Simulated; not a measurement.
The system is LaN.

```xyz
4
Lattice="4.4585 0.0000 0.0000 0.0000 4.4585 0.0000 0.0000 0.0000 3.7561" Properties=species:S:1:pos:R:3 pbc="T T T"
La    0.0000    2.2292    2.7739
La    2.2292    0.0000    0.9822
N     0.0000    0.0000    0.0000
N     2.2292    2.2292    0.0000
```

The cell comes from a database or a generator and needn't be the stable form of this composition.

Program: an electronic-structure code. Alike in all runs: task band structure; potentials or basis built-in PAW; no spin polarisation; cell as given; k mesh 6 × 6 × 7; smearing fermi-dirac 0.05 eV.

Problem. Order these runs on this cell by their pressure, lowest first.
A. level r2SCAN; cutoff (eV) 500
B. level LDA; cutoff (eV) 420
C. level PBEsol; cutoff (eV) 420

Solution. B (-6.7 GPa), C (-4.1 GPa), A (-0.9 GPa).

Caveats: the PAW data sets come from PBE, with cores solved anew for the run's functional, which leaves a small shift of forces and pressure; the magnetic or orbital state may not be the lowest (some runs).

Not every run made on this cell is shown here.

Wall time of the runs with 4 atoms in the input: PBEsol band structure, 11 s on one thread of Intel Xeon at 2.3 GHz; r2SCAN band structure, 16 s on 2 threads of Arm Neoverse V1; LDA band structure, 16 s on one thread of Intel Xeon at 2.3 GHz. This isn't a like-for-like benchmark. The hosts were shared, and the program was a development build.
